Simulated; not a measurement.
# NaTiO2: the effect of target pressure

NaTiO2:

```xyz
4
Lattice="1.5066 0.8698 5.3990 -1.5066 0.8698 5.3990 0.0000 -1.7397 5.3990" Properties=species:S:1:pos:R:3 pbc="T T T"
Ti    0.0000    0.0000    8.0986
Na    0.0000    0.0000    0.0000
O     0.0000    0.0000    3.8257
O     0.0000    0.0000   12.3714
```

The cell comes from a database or a generator and needn't be the stable form of this composition.

Alike in all runs:

* Program: an electronic-structure code
* Task: relaxation of cell and atoms
* Functional: PBEsol
* Potentials or basis: all-electron LAPW, scalar-relativistic
* Basis error allowed: 0.002 eV/atom
* k mesh: 10 × 10 × 10
* Occupations: fermi-dirac, width 0.05 eV
* Spin: no spin polarisation

Each run relaxes the cell or the atoms first.

| target pressure | relaxed volume (Å³/atom) |
| --- | --- |
| 0 GPa | 10.35 |
| 5 GPa | ? |
| 10 GPa | 9.70 |
| 20 GPa | 9.22 |
| 30 GPa | 8.84 |

Problem. What does the run with target pressure 5 GPa give?

Solution. Relaxed volume 9.99 Å³/atom.

Worked out: In Murnaghan's law V^(-B') rises as a straight line in P. The other rows fit best with B' = 4.2, V0 = 10.35 Å³/atom and B0 = 134 GPa, which gives 10.00 Å³/atom at 5 GPa, against the run's 9.99.

Caveats: the volume moved by over 15 % (some runs).

Run times: 5 timed runs behind this (PBEsol cell relaxation; inputs of 4 atoms) took 2.2 to 2.7 min of wall time each (median 2.4 min), on 2 threads of AMD EPYC (Zen 3). Launch command: `dft run input.yaml --threads 2 --pin off --max-ram 8192MiB --backend cpu --events-out ev --progress --plain --runs-dir out`. The hosts were shared with other jobs. The program was a development build.
